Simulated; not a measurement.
**Th: levels along high-symmetry lines**

```yaml
crystal:
  lattice:
    - [-2.05500, 2.05500, 2.05500]
    - [2.05500, -2.05500, 2.05500]
    - [2.05500, 2.05500, -2.05500]
  atoms:
    - { symbol: Th, position: [0.00000, 0.00000, 0.00000] }
```

The cell comes from COD entry 9008553, which wasn't checked; take it as a given geometry.

No spin–orbit coupling, which matters for the heavy atoms here.

The calculation used an electronic-structure code, DFT, PBE, all-electron LAPW, scalar-relativistic.

Numerical set-up: a Γ-centred 14×14×14 k mesh, Fermi–Dirac smearing of 0.03 eV, basis error target 1 meV/atom, no spin polarisation.

Points in fractions of the reciprocal vectors of this cell: Γ (0, 0, 0), H (0.5, -0.5, 0.5), N (0, 0, 0.5), P (0.25, 0.25, 0.25). The path joins them by straight lines in the order Γ–H–N–Γ–P–H–P–N; legs that retrace an earlier one aren't tabulated. Energies are in eV from the Fermi level.

Metal or insulator at this level of theory?

No gap opens: metallic or semimetallic.

Tabulate bands 10 to 16, counted from the lowest band of the run, along the path.


```json
{"k (1/Å)": "0.00", "point": "Γ", "band 10": "-16.55", "band 11": "-16.55", "band 12": "-16.55", "band 13": "-4.64", "band 14": "1.10", "band 15": "1.10", "band 16": "1.10"}
{"k (1/Å)": "0.38", "point": "", "band 10": "-16.99", "band 11": "-16.75", "band 12": "-16.75", "band 13": "-3.42", "band 14": "0.37", "band 15": "0.52", "band 16": "0.52"}
{"k (1/Å)": "0.76", "point": "", "band 10": "-17.64", "band 11": "-17.21", "band 12": "-17.21", "band 13": "-1.16", "band 14": "-1.06", "band 15": "0.81", "band 16": "0.81"}
{"k (1/Å)": "1.15", "point": "", "band 10": "-17.87", "band 11": "-17.66", "band 12": "-17.66", "band 13": "-2.18", "band 14": "-1.57", "band 15": "1.38", "band 16": "1.56"}
{"k (1/Å)": "1.53", "point": "H", "band 10": "-17.85", "band 11": "-17.85", "band 12": "-17.85", "band 13": "-2.59", "band 14": "-2.59", "band 15": "1.44", "band 16": "1.86"}
{"k (1/Å)": "1.80", "point": "", "band 10": "-17.94", "band 11": "-17.76", "band 12": "-17.68", "band 13": "-2.30", "band 14": "-2.11", "band 15": "1.35", "band 16": "1.48"}
{"k (1/Å)": "2.07", "point": "", "band 10": "-18.16", "band 11": "-17.52", "band 12": "-17.26", "band 13": "-1.76", "band 14": "-0.81", "band 15": "0.45", "band 16": "0.70"}
{"k (1/Å)": "2.34", "point": "", "band 10": "-18.37", "band 11": "-17.27", "band 12": "-16.79", "band 13": "-2.25", "band 14": "-0.28", "band 15": "0.63", "band 16": "0.78"}
{"k (1/Å)": "2.61", "point": "N", "band 10": "-18.45", "band 11": "-17.16", "band 12": "-16.58", "band 13": "-2.74", "band 14": "-0.71", "band 15": "1.14", "band 16": "1.47"}
{"k (1/Å)": "2.88", "point": "", "band 10": "-18.21", "band 11": "-17.08", "band 12": "-16.58", "band 13": "-2.64", "band 14": "-0.56", "band 15": "1.09", "band 16": "1.11"}
{"k (1/Å)": "3.15", "point": "", "band 10": "-17.59", "band 11": "-16.87", "band 12": "-16.57", "band 13": "-2.86", "band 14": "-0.14", "band 15": "0.12", "band 16": "1.07"}
{"k (1/Å)": "3.42", "point": "", "band 10": "-16.88", "band 11": "-16.65", "band 12": "-16.56", "band 13": "-4.01", "band 14": "0.41", "band 15": "0.49", "band 16": "1.08"}
{"k (1/Å)": "3.69", "point": "Γ", "band 10": "-16.55", "band 11": "-16.55", "band 12": "-16.55", "band 13": "-4.64", "band 14": "1.10", "band 15": "1.10", "band 16": "1.10"}
{"k (1/Å)": "4.02", "point": "", "band 10": "-17.05", "band 11": "-16.61", "band 12": "-16.61", "band 13": "-3.74", "band 14": "0.23", "band 15": "0.23", "band 16": "1.24"}
{"k (1/Å)": "4.35", "point": "", "band 10": "-17.85", "band 11": "-16.82", "band 12": "-16.82", "band 13": "-1.96", "band 14": "-0.41", "band 15": "-0.41", "band 16": "1.61"}
{"k (1/Å)": "4.68", "point": "", "band 10": "-18.07", "band 11": "-17.17", "band 12": "-17.17", "band 13": "-0.28", "band 14": "-0.28", "band 15": "-0.23", "band 16": "2.07"}
{"k (1/Å)": "5.01", "point": "P", "band 10": "-17.57", "band 11": "-17.57", "band 12": "-17.57", "band 13": "0.40", "band 14": "0.40", "band 15": "0.40", "band 16": "1.53"}
{"k (1/Å)": "5.35", "point": "", "band 10": "-17.86", "band 11": "-17.86", "band 12": "-16.91", "band 13": "-1.27", "band 14": "0.58", "band 15": "0.58", "band 16": "1.65"}
{"k (1/Å)": "5.68", "point": "", "band 10": "-17.94", "band 11": "-17.94", "band 12": "-16.93", "band 13": "-0.98", "band 14": "-0.62", "band 15": "-0.62", "band 16": "1.57"}
{"k (1/Å)": "6.01", "point": "", "band 10": "-17.89", "band 11": "-17.89", "band 12": "-17.53", "band 13": "-2.02", "band 14": "-2.02", "band 15": "0.97", "band 16": "1.53"}
{"k (1/Å)": "6.34", "point": "H", "band 10": "-17.85", "band 11": "-17.85", "band 12": "-17.85", "band 13": "-2.59", "band 14": "-2.59", "band 15": "1.44", "band 16": "1.86"}
{"k (1/Å)": "7.66", "point": "P", "band 10": "-17.57", "band 11": "-17.57", "band 12": "-17.57", "band 13": "0.40", "band 14": "0.40", "band 15": "0.40", "band 16": "1.53"}
{"k (1/Å)": "7.85", "point": "", "band 10": "-17.92", "band 11": "-17.52", "band 12": "-17.21", "band 13": "-0.33", "band 14": "-0.19", "band 15": "1.11", "band 16": "1.76"}
{"k (1/Å)": "8.04", "point": "", "band 10": "-18.20", "band 11": "-17.37", "band 12": "-16.89", "band 13": "-1.51", "band 14": "-0.55", "band 15": "1.48", "band 16": "1.67"}
{"k (1/Å)": "8.24", "point": "", "band 10": "-18.39", "band 11": "-17.22", "band 12": "-16.66", "band 13": "-2.41", "band 14": "-0.69", "band 15": "1.30", "band 16": "1.49"}
{"k (1/Å)": "8.43", "point": "N", "band 10": "-18.45", "band 11": "-17.16", "band 12": "-16.58", "band 13": "-2.74", "band 14": "-0.71", "band 15": "1.14", "band 16": "1.47"}
```

Cost: the run behind this took 6.5 s of wall time on one thread (processor not recorded). The program was a development build.
